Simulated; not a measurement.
input.yaml for SrPb

```yaml
crystal:
  lattice:
    - [2.509, -6.115, 0.0]
    - [2.509, 6.115, 0.0]
    - [0.0, 0.0, 4.648]
  atoms:
    - { symbol: Sr, position: [0.868, 0.132, 0.75] }
    - { symbol: Sr, position: [0.132, 0.868, 0.25] }
    - { symbol: Pb, position: [0.578, 0.422, 0.75] }
    - { symbol: Pb, position: [0.422, 0.578, 0.25] }
basis:
  ecutwfc: 420
kpoints:
  mp_grid: { grid: [2, 2, 2] }
hamiltonian:
  xc: pbe
scf:
  occupations: { method: gaussian, width: 0.1 }
  mixing: { beta: 0.31, ndim: 1 }
  initial_density: { chi_scale: 0, normalization: atom }
  max_iter: 80
output:
  forces: true
  stress: true
  eigenvalues: true
```

Command:

```bash
dft run input.yaml --threads 1 --pin off --max-ram 1331MiB --backend cpu --events-out ev --progress --plain --runs-dir out
```

Output, shortened (HF is the Harris–Foulkes energy, dr2 the density residual in eV):

```text
Pseudopotential: Sr, paw, valence charge 10, recommended cutoff 420 eV (normal)
Pseudopotential: Pb, paw, valence charge 14, recommended cutoff 420 eV (normal)
Crystal: 4 atoms, lattice volume = 142.624 Å³
Basis set: ecut = 420 eV, 2787 PW (Γ), exchange–correlation on 90×90×64 points (8 copies of the dense FFT grid, shifted against one another)
Bands: 29, of which v1, the nominal top of the filled ones, is band 24 counted from 1 (23 counted from 0)
Symmetry: 8 space group operations
Space group: Cmcm (ITA 63), of the structure as read, at distance tolerance 5.2e-5 Å
k-points: 6 of 8
Initial density: superposition of atomic densities
SCF iter   1: HF=-30903.364481 eV  Δρ=1.86e-2  dr2=1.26e0
SCF iter   2: HF=-30903.199037 eV  Δρ=1.35e-2  dr2=5.14e-1
SCF iter   3: HF=-30903.147366 eV  Δρ=1.00e-2  dr2=2.51e-1
SCF iter   4: HF=-30903.129870 eV  Δρ=7.52e-3  dr2=1.29e-1
   ...
SCF iter  31: HF=-30903.125649 eV  Δρ=9.64e-6  dr2=2.18e-7
SCF iter  32: HF=-30903.125649 eV  Δρ=7.70e-6  dr2=1.40e-7
SCF iter  33: F=-30903.125649 eV  HF=-30903.125649 eV  Δρ=6.16e-6  dr2=8.96e-8
SCF 1 converged in 33 iterations: F = -30903.125649 eV  dr2 = 8.96e-8
SCF converged after 33 iterations
Free energy (F): -30903.125649 eV
E sigma→0 (E₀):  -30903.118594 eV
Entropy (-TS):   -0.014111 eV (-3.528 meV/atom)
Fermi energy:    8.557649 eV
--- Forces (eV/Å), atoms counted from 1 ---
  atom   1  Sr     0.00000000     0.13067537     0.00000000
  atom   2  Sr     0.00000000    -0.13067537     0.00000000
  atom   3  Pb     0.00000000    -0.42328465     0.00000000
  atom   4  Pb     0.00000000     0.42328465     0.00000000
--- Stress (GPa, compression-positive) ---
        0.942029       0.000000       0.000000
        0.000000       2.093542       0.000000
        0.000000       0.000000       3.886062
  P = ⅓ Tr σ = 2.3072 GPa (23.072 kbar)
```

These settings were drawn at random to show what each does; none of the numbers is a converged property of the crystal.

Run times: of two timed runs behind this (PBE single point; inputs of 4 atoms), the shorter took 4.2 s of wall time and the longer 5.5 s, on one thread (processor not recorded). The program was a development build.
